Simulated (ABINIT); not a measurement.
## CuNi in ABINIT: the effect of starting spin order

Crystal: CuNi.

```
Cu Ni
1.0
     2.47156    0.00000    0.00000
    -1.23578    2.14044    0.00000
     0.00000    0.00000    4.09997
Cu Ni
1 1
Direct
  0.00000 0.00000 0.50000
  0.66667 0.33333 0.00000
```

The cell comes from a database or a generator and needn't be the stable form of this composition.

Alike in all runs:

| Quantity | Value |
| --- | --- |
| Program | ABINIT 10.8.3 (patched build) |
| Task | single point |
| Functional | PBE |
| Potentials or basis | JTH PAW PBE v2.0 |
| Cutoff | 1116 eV |
| k mesh | 8 × 8 × 5 |
| Occupations | fermi-dirac, width 0.05 eV |

```csv
starting spin order,energy over the lowest run (meV/atom),final net moment (μB),final largest site moment (μB)
non-magnetic,?,?,?
ferromagnetic start,0.0,0.36,0.39
"ferromagnetic start, larger moments",0.0,0.36,0.39
antiferromagnetic start,0.0,-0.36,0.39
ferrimagnetic start,0.0,-0.36,0.39
random start,0.0,0.36,0.39
```

What does the run with starting spin order non-magnetic give?

Energy over the lowest run 7.5 meV/atom; final net moment 0.00 μB; final largest site moment 0.00 μB.

Caveats: all runs use coarse meshes; small starting moments can end in a higher magnetic state in this program (some runs).

Cost: 6 timed runs behind this (PBE single point; inputs of 2 atoms) took 67 s to 2.5 min of wall time each (median 2.4 min), on one thread of Arm Neoverse V1. Launch command: `abinit run.abi > log 2>&1`. The hosts were shared with other jobs, which can slow a run.
